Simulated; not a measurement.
# TiB: properties at the relaxed cell

One table from this session's results is given with a row withheld; the runs are named, their logs left out.

Method: DFT PBE, scalar-relativistic, plane waves, PAW.

### Starting point

Symmetry: Pnma, No. 62, orthorhombic system. The conventional cell has a = 6.114 Å, b = 3.052 Å, c = 4.568 Å, α = 90.00°, β = 90.00°, γ = 90.00°. Ti (site symmetry m) is surrounded by 7 B at 2.35 to 2.56 Å. Around B (site symmetry m) lie 2 B at 1.81 Å and 7 Ti at 2.35 to 2.56 Å.

Coordinates:

```cif
data_structure
_symmetry_space_group_name_H-M 'Pnma'
_symmetry_Int_Tables_number 62
_cell_length_a 6.1139
_cell_length_b 3.0524
_cell_length_c 4.5678
_cell_angle_alpha 90.000
_cell_angle_beta 90.000
_cell_angle_gamma 90.000
_cell_volume 85.25
loop_
_atom_site_label
_atom_site_type_symbol
_atom_site_symmetry_multiplicity
_atom_site_Wyckoff_symbol
_atom_site_fract_x
_atom_site_fract_y
_atom_site_fract_z
_atom_site_occupancy
Ti1 Ti 4 c 0.17751 0.25000 0.12234 1
B1 B 4 c 0.02987 0.25000 0.59881 1
```

This cell was relaxed beforehand with the same method: volume 10.66 Å³/atom, gap on the mesh none (metal).

The first run:

Input file input.yaml:

```yaml
crystal:
  lattice:
    - [6.1138683245, 0.0, 0.0]
    - [0.0, 3.0524396975, 0.0]
    - [0.0, 0.0, 4.5678090981]
  atoms:
    - { symbol: Ti, position: [0.1775106221, 0.25, 0.1223393571] }
    - { symbol: Ti, position: [0.8224893779, 0.75, 0.8776606429] }
    - { symbol: Ti, position: [0.3224893779, 0.75, 0.6223393571] }
    - { symbol: Ti, position: [0.6775106221, 0.25, 0.3776606429] }
    - { symbol: B, position: [0.0298710788, 0.25, 0.598809016] }
    - { symbol: B, position: [0.9701289212, 0.75, 0.401190984] }
    - { symbol: B, position: [0.4701289212, 0.75, 0.098809016] }
    - { symbol: B, position: [0.5298710788, 0.25, 0.901190984] }
basis:
  ecutwfc: 420
kpoints:
  mp_grid: { grid: [6, 12, 8] }
hamiltonian:
  xc: pbesol
scf:
  occupations: { method: gaussian, width: 0.1 }
output:
  forces: true
  stress: true
  eigenvalues: true
  write_density: true
  write_potential: true
  elf: true
  volumetric_format: npy
relax:
  adjacent_minimum: "off"
  f_tol: 0.005
  max_steps: 50
  cell: { stress_tol: 0.05 }
```

Launch:

```
> dft run input.yaml --threads 2 --pin off --max-ram 5120MiB --backend cpu --events-out ev --progress --plain --runs-dir out
```

Among the steps run: The cell under PBEsol; The cell under PBE+D3(BJ); The cell under LDA; Relaxing with r2SCAN.

One table of the session follows, with a row left open; its other results are not shown here.

It belongs to the step «Relaxed cells side by side». 

| functional | a (Å) | b (Å) | c (Å) | volume (Å³/atom) |
| --- | --- | --- | --- | --- |
| PBE | 6.114 | 3.052 | 4.568 | 10.66 |
| PBEsol | 6.059 | 3.033 | 4.527 | 10.40 |
| PBE+D3(BJ) | 6.043 | 3.020 | 4.510 | 10.29 |
| LDA | ? | ? | ? | ? |
| r2SCAN | 6.103 | 3.047 | 4.558 | 10.59 |

**Question.** Estimate the row for LDA.

**Answer.** a (Å): 6.008; b (Å): 3.008; c (Å): 4.491; volume (Å³/atom): 10.15. In the column «a (Å)» it is the lowest.

Wall time of the runs with 8 atoms in the input, where recorded: PBEsol cell relaxation, 3.4 min; PBE cell relaxation, 3.6 min; PBE+D3(BJ) cell relaxation, 4.1 min; LDA cell relaxation, 4.3 min; r2SCAN cell relaxation, 4.3 min. They ran on 2 threads of AMD EPYC (Zen 3). The times give a sense of scale, and aren't a controlled comparison. The hosts were shared, so the times are rough. The program was a development build.
